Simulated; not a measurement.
The system is MnSe.

```
Se Mn
1.0
     0.00000    2.91000    2.91000
     2.91000    0.00000    2.91000
     2.91000    2.91000    0.00000
Se Mn
1 1
Direct
  0.75000 0.75000 0.75000
  0.00000 0.00000 0.00000
```

Base run:

```yaml
Program: an electronic-structure code
Functional: PBE
Potentials_or_basis: built-in PAW
Cutoff: "420 eV (not typed: the program's choice for these potentials)"
k_mesh: 7 × 7 × 7
Occupations: fermi-dirac, width 0.05 eV
Spin: collinear spin, ferromagnetic start
Starting_moments: "[0.0, 8.0] μB"
Fixed_moment: 8 μB
```

Its results: pressure 29.1 GPa; site moments Se +1.08; Mn +4.76 μB.

Question: After a change of settings the same cell gave: pressure -3.3 GPa; site moments Se -0.04; Mn +3.68 μB. Which change was it?
A. fixed moment from 8 μB to 4 μB; moments at the start from [0.0, 8.0] to [0.0, 4.0]
B. fixed moment from 8 μB to 2 μB; moments at the start from [0.0, 8.0] to [0.0, 2.0]
C. fixed moment from 8 μB to 5 μB; moments at the start from [0.0, 8.0] to [0.0, 5.0]
D. fixed moment from 8 μB to 1 μB; moments at the start from [0.0, 8.0] to [0.0, 1.0]

Answer: A.

Caveats: the total moment is fixed, so each spin has its own Fermi level; a cell with one magnetic atom can't hold antiferromagnetic order, which such compounds often take; the thresholds are loose for stress; the pressure on the cell as given is tens of GPa (some runs).

Cost: 7 timed runs behind this (PBE single point; inputs of 2 atoms) needed 3.2 to 18 s of wall time each (median 4.2 s), on 2 threads of AMD EPYC 7R43 (Zen 3). Launch command: `dft run input.yaml --threads 2 --pin off --max-ram 5632MiB --backend cpu --events-out ev --progress --plain --runs-dir out`. The hosts were shared, and the program was a development build.
